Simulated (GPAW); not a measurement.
# TiPt (Pm-3m) in GPAW: equation of state with PBEsol

Aim: the equation of state of TiPt with PBEsol.

Everything below comes from runs of GPAW 26.7.0. Logs are shortened: lines on timing, memory, paths and dates and some standing lists are left out, and cuts for length are marked. The log counts tension as positive stress, the text compression.

## Step 1: Starting point

The structure is cubic, space group Pm-3m (No. 221). Conventional cell: a = 3.192 Å, b = 3.192 Å, c = 3.192 Å, α = 90.00°, β = 90.00°, γ = 90.00°. Pt (site symmetry m-3m) is surrounded by 8 Ti at 2.76 Å. Ti (site symmetry m-3m) has 8 Pt at 2.76 Å as nearest neighbours.

## Step 2: Equation of state, PBEsol

Input file run.py:

```python
from ase import Atoms
from ase.eos import EquationOfState
from ase.io import Trajectory
from ase.units import GPa
from gpaw import GPAW, PW, setup_paths

setup_paths.insert(0, '.')

atoms = Atoms(['Pt', 'Ti'],
              cell=[[3.192, 0.0, 0.0],
                    [0.0, 3.192, 0.0],
                    [0.0, 0.0, 3.192]],
              scaled_positions=[[0.0, 0.0, 0.0],
                                [0.5, 0.5, 0.5]],
              pbc=True)

traj = Trajectory('eos.traj', 'w')
volumes, energies = [], []
for x in [0.94, 0.96, 0.98, 1.0, 1.02, 1.04, 1.06]:
    a = atoms.copy()
    a.set_cell(atoms.cell * x**(1 / 3), scale_atoms=True)
    calc = GPAW(mode=PW(600),
                xc='PBEsol',
                kpts={'size': (8, 8, 8), 'gamma': True},
                occupations={'name': 'fermi-dirac', 'width': 0.05},
                nbands=27,
                convergence={'density': 1e-05, 'energy': 1e-05},
                maxiter=150,
                txt=f'eos-{x:.2f}.txt')
    a.calc = calc
    energies.append(a.get_potential_energy(force_consistent=True))
    volumes.append(a.get_volume())
    p = -a.get_stress()[:3].mean() / GPa
    calc.write(f'eos-{x:.2f}.gpw')
    traj.write(a)
    print(f'{x:.2f} {volumes[-1]:10.4f} A^3 {energies[-1]:14.6f} eV {p:9.3f} GPa', flush=True)

v0, e0, B = EquationOfState(volumes, energies, eos='birchmurnaghan').fit()
print(f'V0 = {v0:.4f} A^3, E0 = {e0:.6f} eV, B0 = {B / GPa:.2f} GPa')
```

Potentials or basis: PAW data sets generated in the run's folder for this functional, pw.

Command:

```bash
gpaw-setup -f PBEsol Pt Ti
OMP_NUM_THREADS=1 python run.py
```

The log of the run:

```text
__  _  _
 | _ |_)|_||  |
 |__||  | ||/\| - 26.7.0

Input parameters:
  mode=PW(ecut=600.0),
  convergence={'density': 1e-05, 'energy': 1e-05},
  kpts=MonkhorstPack(size=(8, 8, 8), gamma=True),
  maxiter=150,
  nbands=27,
  occupations=Occupations(name='fermi-dirac', width=0.05),
  xc=XC(name='PBEsol')

Diagonalizing LCAO Hamiltonian
Converting LCAO to pw mode
   .-------.
  /|       |
 * |       |
 | |  Ti   |
 | .-------.
 |/       /
 Pt------*

Atoms  # Å, Bohr magnetons
|   | symbol |        x |        y |        z |    initial magnetic moments |
|---|--------|----------|----------|----------|-----------------------------|
| 0 |     Pt | 0.000000 | 0.000000 | 0.000000 | ( 0.0000,  0.0000,  0.0000) |
| 1 |     Ti | 1.563419 | 1.563419 | 1.563419 | ( 0.0000,  0.0000,  0.0000) |

Unit cell  # Å
| periodic |        x |        y |        z |  lengths |    angles |
|----------|----------|----------|----------|----------|-----------|
|      yes | 3.126839 | 0.000000 | 0.000000 | 3.126839 | 90.000000 |
|      yes | 0.000000 | 3.126839 | 0.000000 | 3.126839 | 90.000000 |
|      yes | 0.000000 | 0.000000 | 3.126839 | 3.126839 | 90.000000 |

Number of symmetries: 48
Symmetry operations  # r_c * U_cc + t_c -> r_c
|    | kind |            matrix            |
|----|------|------------------------------|
|  0 |  E   |  1, 0, 0,  0, 1, 0,  0, 0, 1 |
|  1 |  σ   |  1, 0, 0,  0, 1, 0,  0, 0,-1 |
|  2 |  σ   |  1, 0, 0,  0, 0, 1,  0, 1, 0 |
|  3 |  C4  |  1, 0, 0,  0, 0, 1,  0,-1, 0 |
|  4 |  C4  |  1, 0, 0,  0, 0,-1,  0, 1, 0 |
|  5 |  σ   |  1, 0, 0,  0, 0,-1,  0,-1, 0 |
|  6 |  σ   |  1, 0, 0,  0,-1, 0,  0, 0, 1 |
|  7 |  C2  |  1, 0, 0,  0,-1, 0,  0, 0,-1 |
|  8 |  σ   |  0, 1, 0,  1, 0, 0,  0, 0, 1 |
|  9 |  C2  |  0, 1, 0,  1, 0, 0,  0, 0,-1 |
| 10 |  C3  |  0, 1, 0,  0, 0, 1,  1, 0, 0 |
| 11 |  S6  |  0, 1, 0,  0, 0, 1, -1, 0, 0 |
| 12 |  S6  |  0, 1, 0,  0, 0,-1,  1, 0, 0 |
| 13 |  C3  |  0, 1, 0,  0, 0,-1, -1, 0, 0 |
| 14 |  C4  |  0, 1, 0, -1, 0, 0,  0, 0, 1 |
| 15 |  S4  |  0, 1, 0, -1, 0, 0,  0, 0,-1 |
| 16 |  C3  |  0, 0, 1,  1, 0, 0,  0, 1, 0 |
| 17 |  S6  |  0, 0, 1,  1, 0, 0,  0,-1, 0 |
| 18 |  σ   |  0, 0, 1,  0, 1, 0,  1, 0, 0 |
| 19 |  C4  |  0, 0, 1,  0, 1, 0, -1, 0, 0 |
| 20 |  C2  |  0, 0, 1,  0,-1, 0,  1, 0, 0 |
| 21 |  S4  |  0, 0, 1,  0,-1, 0, -1, 0, 0 |
| 22 |  S6  |  0, 0, 1, -1, 0, 0,  0, 1, 0 |
| 23 |  C3  |  0, 0, 1, -1, 0, 0,  0,-1, 0 |
| 24 |  S6  |  0, 0,-1,  1, 0, 0,  0, 1, 0 |
| 25 |  C3  |  0, 0,-1,  1, 0, 0,  0,-1, 0 |
| 26 |  C4  |  0, 0,-1,  0, 1, 0,  1, 0, 0 |
| 27 |  σ   |  0, 0,-1,  0, 1, 0, -1, 0, 0 |
| 28 |  S4  |  0, 0,-1,  0,-1, 0,  1, 0, 0 |
| 29 |  C2  |  0, 0,-1,  0,-1, 0, -1, 0, 0 |
| 30 |  C3  |  0, 0,-1, -1, 0, 0,  0, 1, 0 |
| 31 |  S6  |  0, 0,-1, -1, 0, 0,  0,-1, 0 |
| 32 |  C4  |  0,-1, 0,  1, 0, 0,  0, 0, 1 |
| 33 |  S4  |  0,-1, 0,  1, 0, 0,  0, 0,-1 |
| 34 |  S6  |  0,-1, 0,  0, 0, 1,  1, 0, 0 |
| 35 |  C3  |  0,-1, 0,  0, 0, 1, -1, 0, 0 |
| 36 |  C3  |  0,-1, 0,  0, 0,-1,  1, 0, 0 |
| 37 |  S6  |  0,-1, 0,  0, 0,-1, -1, 0, 0 |
| 38 |  σ   |  0,-1, 0, -1, 0, 0,  0, 0, 1 |
| 39 |  C2  |  0,-1, 0, -1, 0, 0,  0, 0,-1 |
| 40 |  σ   | -1, 0, 0,  0, 1, 0,  0, 0, 1 |
| 41 |  C2  | -1, 0, 0,  0, 1, 0,  0, 0,-1 |
| 42 |  C2  | -1, 0, 0,  0, 0, 1,  0, 1, 0 |
| 43 |  S4  | -1, 0, 0,  0, 0, 1,  0,-1, 0 |
| 44 |  S4  | -1, 0, 0,  0, 0,-1,  0, 1, 0 |
| 45 |  C2  | -1, 0, 0,  0, 0,-1,  0,-1, 0 |
| 46 |  C2  | -1, 0, 0,  0,-1, 0,  0, 0, 1 |
| 47 |  i   | -1, 0, 0,  0,-1, 0,  0, 0,-1 |

BZ-sampling:
  Number of BZ points: 512
  Number of IBZ points: 35

  Monkhorst-Pack size: [8, 8, 8]
  Monkhorst-Pack shift: [0.0625, 0.0625, 0.0625]

K-points  # in reciprocal-cell coordinates
|     |                                coordinates |     weight |
|-----|--------------------------------------------|------------|
|   0 | (  0.00000000,   0.00000000,   0.00000000) | 0.00195312 |
|   1 | (  0.12500000,   0.00000000,   0.00000000) | 0.01171875 |
|   2 | (  0.12500000,   0.12500000,   0.00000000) | 0.02343750 |
|   3 | (  0.12500000,   0.12500000,   0.12500000) | 0.01562500 |
|   4 | (  0.25000000,   0.00000000,   0.00000000) | 0.01171875 |
|   5 | (  0.25000000,   0.12500000,   0.00000000) | 0.04687500 |
|   6 | (  0.25000000,   0.12500000,   0.12500000) | 0.04687500 |
|   7 | (  0.25000000,   0.25000000,   0.00000000) | 0.02343750 |
|   8 | (  0.25000000,   0.25000000,   0.12500000) | 0.04687500 |
|   9 | (  0.25000000,   0.25000000,   0.25000000) | 0.01562500 |
| ... |                                            |            |
|  34 | (  0.50000000,   0.50000000,   0.50000000) | 0.00195312 |

Plane wave coefficients: 1064
Cutoff: 600.0 eV

Spin-components: 1 (collinear spins)
Bands:           27
Projectors:      12
Spin-degeneracy: 2
Datatype:        complex128

Parallelization:
  kpt:    1
  domain: 1
  band:   1

Density:
  Valence electrons: 28.0
  Components: 1
  Grid points: [18 18 18]
  Charge: 0.0  # |e|

Potential:
  Grid points: [18 18 18]

species:
  Pt:
    name:    Platinum
    Z:       78.0
    valence: 16
    core:    62
    charge:  0.0  # [|e|]
    compensation charges:
      type: gauss
      rc: 0.41  # [Å]
      lmax: 2
    cutoffs:
      filter: 2.26  # [Å]
      core: 2.26  # [Å]
    projectors
    | kind |    occ | energy [eV] | rcut [Å] |
    |------|--------|-------------|----------|
    |   6s |  1.000 |      -5.666 |    1.307 |
    |   5p |  6.000 |     -56.073 |    1.371 |
    |   6p |  0.000 |      -0.783 |    1.371 |
    |   5d |  9.000 |      -6.179 |    1.307 |
    |    s |        |      21.545 |    1.307 |
    |    d |        |      21.032 |    1.307 |

    Using partial waves for Pt as LCAO basis

  Ti:
    name:    Titanium
    Z:       22.0
    valence: 12
    core:    10
    charge:  0.0  # [|e|]
    compensation charges:
      type: gauss
      rc: 0.38  # [Å]
      lmax: 2
    cutoffs:
      filter: 2.23  # [Å]
      core: 1.02  # [Å]
    projectors
    | kind |    occ | energy [eV] | rcut [Å] |
    |------|--------|-------------|----------|
    |   3s |  2.000 |     -62.441 |    1.270 |
    |   4s |  2.000 |      -4.477 |    1.270 |
    |   3p |  6.000 |     -38.776 |    1.058 |
    |   4p |  0.000 |      -1.449 |    1.058 |
    |   3d |  2.000 |      -4.275 |    1.058 |
    |    d |        |      22.937 |    1.058 |

    Using partial waves for Ti as LCAO basis

Reference energy: -523433.338649  # eV

eigensolver:
  PPCG
  Converge bands: occupied
  niter=2

density mixing:
  MSR1-Mixer
  Pratt-step length: 0.05
  Maximum mixing coefficient: 0.75
  Old densities: 10
  SVD Regularization: 0.005
  Good broyden scale: 1.0
  Trust region scale: 1.0
  Backstep threshold: 4.0
  History deletion threshold: 6.0
  Fourier metric: weight=20.0, sigma=0.015

occupation numbers:
  Fermi-Dirac:
    width: 0.0500  # eV

poisson solver:
  ecut: 4800.0  # eV

xc functional:
  name: PBEsol with 2 nearest neighbor stencil

convergence criteria:
[... 6 lines left out ...]
|iter     | |      energy | eigst |  dens |
|---------|-|-------------|-------|-------|
|iter:   1| |  -17.462673 | +0.12 |       |
|iter:   2| |  -16.935223 | -2.44 | -1.07 |
|iter:   3| |  -16.184539 | -2.07 | -1.17 |
|iter:   4| |  -15.987121 | -2.33 | -1.50 |
|iter:   5| |  -15.981543 | -3.62 | -2.14 |
|iter:   6| |  -15.980323 | -3.26 | -2.35 |
|iter:   7| |  -15.980622 | -4.71 | -3.22 |
|iter:   8| |  -15.980697 | -5.01 | -3.47 |
|iter:   9| |  -15.980692c| -7.00 | -4.02 |
|iter:  10| |  -15.980687c| -7.28 | -4.36 |
|iter:  11| |  -15.980687c| -8.50c| -5.51c|

Converged in 11 steps
Energy contributions relative to reference atoms: (reference = -523433.338649)

Energy contributions:
  Kinetic:           0.847424
  Coulomb:          -3.532089
  Zero:             -0.446248
  External:          0.000000
  Xc:              -12.836191
  Entropy:          -0.027168
  Spinorbit:         0.000000
  ----------------------------
  Free energy:     -15.994271
  Extrapolated:    -15.980687

dipole moment: (-10.830090, -10.830090, -10.830090)  # |e|*Ang

Fermi level: 11.372
Eigenvalues  # (at kpt = [0.000, 0.000, 0.000])
| band index |      eig [eV] | occ [0-2] |
|------------|---------------|-----------|
|          0 |       -45.897 |     2.000 |
|        ... |               |           |
|          5 |       -22.169 |     2.000 |
|          6 |       -22.169 |     2.000 |
|          7 |         2.380 |     2.000 |
|          8 |         5.338 |     2.000 |
|          9 |         5.338 |     2.000 |
|         10 |         8.205 |     2.000 |
|         11 |         8.205 |     2.000 |
|         12 |         8.205 |     2.000 |
|         13 |        12.044 |     0.000 |
|         14 |        12.044 |     0.000 |
|         15 |        13.797 |     0.000 |
|         16 |        13.797 |     0.000 |
|         17 |        13.797 |     0.000 |
|         18 |        19.127 |     0.000 |
|         19 |        19.127 |     0.000 |
|         20 |        19.127 |     0.000 |
|        ... |               |           |
|         26 |        28.531 |     0.000 |

No gap
No difference between direct/indirect transitions

Stress tensor  # eV/Ang^3
|         x |         y |         z |
|-----------|-----------|-----------|
| -0.017823 |  0.000000 |  0.000000 |
|  0.000000 | -0.017823 |  0.000000 |
|  0.000000 |  0.000000 | -0.017823 |

# Writing to eos-0.94.gpw (mode='')
```

Wall time 2.1 min (1 thread of Arm Neoverse V2, shared host); peak memory 0.23 GiB.

Results:

| Item | Value |
| --- | --- |
| Equilibrium volume | 15.54 Å³/atom |
| Bulk modulus | 202 GPa |
| Pressure derivative of the bulk modulus | 4.7 (rough: it moves with the points fitted) |

Energy against volume, from the lowest point:
```tsv
volume (Å³/atom)	energy (meV/atom)
15.286	2.50
15.611	0.00
15.936	5.86
16.261	19.24
16.587	39.05
16.912	64.66
17.237	95.59
```
